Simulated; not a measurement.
## Elastic constants of MgTe (P6_3mc), step by step

```yaml
crystal:
  lattice:
    - [4.57687, 0.00000, 0.00000]
    - [-2.28843, 3.96369, 0.00000]
    - [0.00000, 0.00000, 7.45365]
  atoms:
    - { symbol: Mg, position: [0.33333, 0.66667, 0.00438] }
    - { symbol: Mg, position: [0.66667, 0.33333, 0.50438] }
    - { symbol: Te, position: [0.33333, 0.66667, 0.38062] }
    - { symbol: Te, position: [0.66667, 0.33333, 0.88062] }
```

Conventional cell: a = 4.577 Å, b = 4.577 Å, c = 7.454 Å, α = 90.00°, β = 90.00°, γ = 120.00°. Around Mg (atom 1) lie 4 Te at 2.80 Å. Te (atom 3) has 4 Mg at 2.80 Å as nearest neighbours.

Computed, not measured; unless marked otherwise by r²SCAN, all-electron LAPW, scalar-relativistic. k mesh 6×6×4, fixed occupations, basis error target 1 meV/atom. The cell was relaxed by PAW under this functional, which moved its volume by +4 % from the database entry's.

The cell is hexagonal and carries a residual pressure of 0.01 GPa at this level. Each strain component that symmetry leaves independent is applied at ±0.008, the ions relax wherever a strain frees them, and the stress (tension positive, GPa) is read. Shears are engineering strains, γ = 2ε.

```tsv
strain	size	σxx	σyy	σzz	σyz	σxz	σxy
xx	-0.008	-0.4655	-0.2550	-0.2181	0.0000	0.0000	0.0000
xx	+0.008	0.4398	0.2335	0.1857	0.0000	0.0000	0.0000
zz	-0.008	-0.2145	-0.2145	-0.5119	0.0000	0.0000	0.0000
zz	+0.008	0.1893	0.1893	0.4813	0.0000	0.0000	0.0000
yz	-0.008	-0.0066	-0.0049	-0.0131	-0.0927	0.0000	0.0000
yz	+0.008	-0.0066	-0.0049	-0.0131	0.0927	0.0000	0.0000
```

A central difference gives one constant, for example C11 ≈ (0.4398 − (-0.4655))/(0.016) = 56.6 GPa; the program then imposes the crystal's symmetry on the whole matrix.

**Question.** What are the independent elastic constants?

**Answer.** C11 = 56.6, C12 = 30.5, C13 = 25.2, C33 = 62.1, C44 = 11.6 GPa.

**Question.** Is the crystal stable against homogeneous strain?

**Answer.** The least eigenvalue of the 6×6 matrix is 11.6 GPa, so yes.

**Question.** What moduli does a random aggregate of grains have?

**Answer.** Voigt and Reuss bounds: B from 37.5 to 37.5 and G from 13.1 to 13.5 GPa; their means are B = 37.5 and G = 13.3 GPa. Then E = 9BG/(3B + G) = 35.8 GPa, ν = (3B − 2G)/(6B + 2G) = 0.341 and B/G = 2.81, on the ductile side of Pugh's 1.75 (a rule of thumb, made for metals; it doesn't predict ductility here).

**Question.** With the density of 3.731 g/cm³, how fast does sound travel, and what Debye temperature follows?

**Answer.** 

```
direction  slow (m/s)  middle (m/s)  fast (m/s)
        x        1763          1868        3894
        y        1763          1868        3894
        z        1763          1763        4079
```

The mean of v⁻³ over directions and branches gives v_m = 2117 m/s and θ_D = (ħ/k_B) v_m (6π²n)^(1/3) = 195 K, n being atoms per volume. Young's modulus spans 33 to 47 GPa over directions, and the universal anisotropy index is 0.15.

**Question.** How far do the constants move if PAW replaces LAPW in the same cell?

**Answer.** 

```json
{"constant": "C11", "LAPW (GPa)": "56.6", "PAW (GPa)": "56.4", "difference": "-0.2"}
{"constant": "C12", "LAPW (GPa)": "30.5", "PAW (GPa)": "30.5", "difference": "0.0"}
{"constant": "C13", "LAPW (GPa)": "25.2", "PAW (GPa)": "25.2", "difference": "0.0"}
{"constant": "C33", "LAPW (GPa)": "62.1", "PAW (GPa)": "61.9", "difference": "-0.2"}
{"constant": "C44", "LAPW (GPa)": "11.6", "PAW (GPa)": "11.5", "difference": "-0.1"}
```

**Question.** How do the constants change if the ions are clamped to the homogeneous strain?

**Answer.** Clamped values, with the change against relaxed ions: C11 = 74.9 (+18.3), C12 = 22.7 (-7.8), C13 = 14.9 (-10.3), C33 = 82.7 (+20.6), C44 = 17.0 (+5.4) GPa.

Known limits: constants at zero field, no piezoelectric stiffening; the frozen-core PAW files of the compared runs were fitted under PBE, their cores solved anew for this functional.

Timing: 3 timed runs behind this (r2SCAN elastic-constant; inputs of 4 atoms) took 4.2 to 13 min of wall time each, on 2 threads of Arm Neoverse V1. Launch command: `dft run input.yaml --threads 2 --pin off --max-ram 5120MiB --backend cpu --events-out ev --progress --plain --runs-dir out`. The hosts were shared, so the times are rough. The program was a development build.
